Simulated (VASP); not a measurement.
# Settings for AgI: self-consistent run

AgI, F-43m (no. 216), 2 atoms in the cell. LAK; PAW potentials I, Ag (PBE set). VASP 6.6.1.

Wanted: levels at the zone centre within 0.003 eV.

What the run is for: levels.

Levels at the zone centre: counted from the valence top at that point.

POSCAR:
```
AgI
1.0
    0.0000000000      3.2365000000      3.2365000000
    3.2365000000      0.0000000000      3.2365000000
    3.2365000000      3.2365000000      0.0000000000
I Ag
1 1
Direct
    0.7500000000      0.7500000000      0.7500000000
    0.0000000000      0.0000000000      0.0000000000
```

The series start from Plane-wave cutoff (eV): 320; k-point mesh: 6 × 6 × 6; Precision mode (PREC): Accurate; Aspherical gradient terms in the spheres (LASPH): yes; Delay and inner steps: defaults. Each series keeps the choices made before it, and each single choice may use up half of a tolerance.

## Plane-wave cutoff (eV)

| Plane-wave cutoff (eV) | Levels at the zone centre, largest deviation (eV) | SCF iterations | Time (s) |
|---|---|---|---|
| 200 | 0.0249 | 19 | 18 |
| 250 | 0.0009 | 20 | 20 |
| 290 | 0.0080 | 21 | 34 |
| 320 | 0.0063 | 21 | 33 |
| 380 | 0.0019 | 20 | 38 |
| 440 | 0.0001 | 20 | 31 |
| 520 | 0.0002 | 20 | 45 |
| 650 (reference) | 0.0000 | 21 | 65 |

Chosen: 440, the loosest value from which every tighter one stays within half of the tolerance.

## k-point mesh

| k-point mesh | Levels at the zone centre, largest deviation (eV) | SCF iterations | Time (s) |
|---|---|---|---|
| 2 × 2 × 2 | 0.1125 | 21 | 20 |
| 3 × 3 × 3 | 0.0270 | 20 | 22 |
| 4 × 4 × 4 | 0.0066 | 20 | 26 |
| 5 × 5 × 5 | 0.0017 | 20 | 28 |
| 6 × 6 × 6 | 0.0004 | 20 | 31 |
| 8 × 8 × 8 | 0.0001 | 20 | 46 |
| 9 × 9 × 9 | 0.0000 | 20 | 53 |
| 12 × 12 × 12 (reference) | 0.0000 | 20 | 90 |

Chosen: 6 × 6 × 6.

## Precision mode (PREC)

| Precision mode (PREC) | Levels at the zone centre, largest deviation (eV) | SCF iterations | Time (s) |
|---|---|---|---|
| SingleN | 0.0003 | 22 | 21 |
| Normal | 0.0008 | 20 | 21 |
| Accurate (reference) | 0.0000 | 20 | 31 |

Chosen: SingleN.

## Aspherical gradient terms in the spheres (LASPH)

| Aspherical gradient terms in the spheres (LASPH) | Levels at the zone centre, largest deviation (eV) | SCF iterations | Time (s) |
|---|---|---|---|
| yes | 0.0000 | 22 | 21 |
| no | 0.0067 | 22 | 9.8 |

Chosen: yes; no other choice that stays within half of the tolerance saves 30 % of the time.

## Delay and inner steps

| Delay and inner steps | Levels at the zone centre, largest deviation (eV) | SCF iterations | Time (s) |
|---|---|---|---|
| defaults | 0.0000 | 22 | 21 |
| NELMDL=-2 | 0.0000 | 17 | 18 |
| NELMDL=-8 | 0.0000 | 26 | 22 |
| NELMDL=-12 | 0.0000 | 30 | 21 |
| NRMM=2 | 0.0000 | 23 | 22 |
| NRMM=6 | 0.0000 | 23 | 22 |
| WEIMIN=0.001 | 0.0000 | 22 | 21 |

Chosen: defaults.

## All choices together

| Input | Levels at the zone centre, largest deviation (eV) | Time (s) |
|---|---|---|
| the program's defaults (naive) | 0.0169 | 3.0 |
| chosen settings | 0.0000 | 21 |
| reference settings throughout | 0.0000 | 235 |

The tolerance is met.

Values of the reference run: Levels at the zone centre: 0, 0, 1.934 eV from the valence top at Gamma.

## The input

INCAR:
```
SYSTEM = AgI
METAGGA = LAK
ISMEAR = 0
SIGMA = 0.03
LWAVE = .FALSE.
LCHARG = .FALSE.
ISIF = 2
PREC = SingleN
LASPH = .TRUE.
LREAL = .FALSE.
ALGO = Normal
EDIFF = 1E-6
NELM = 120
GGA_COMPAT = .FALSE.
ENCUT = 440
EFERMI = MIDGAP
LMIXTAU = .TRUE.
```

KPOINTS:
```
Automatic mesh
0
Gamma
  6 6 6
  0 0 0
```

Commands:
```
cat potpaw_PBE.64/I/POTCAR potpaw_PBE.64/Ag/POTCAR > POTCAR
mpirun -np 1 vasp_std > vasp.out
```

The chosen input took VASP 6.6.1 21 s on 1 core (Intel Xeon 6975P-C (Granite Rapids)), a shared host.

## An input that fails: tetrahedra on too few k points

VASP's message: IBZKPT: tetrahedron method fails for NKPT<4. NKPT = 1.

k mesh: 6 × 6 × 6 becomes 1 × 1 × 1.

Changes against the starting input:
```
- ISMEAR = 0
- NELM = 120
+ ISMEAR = -5
+ NELM = 60
```
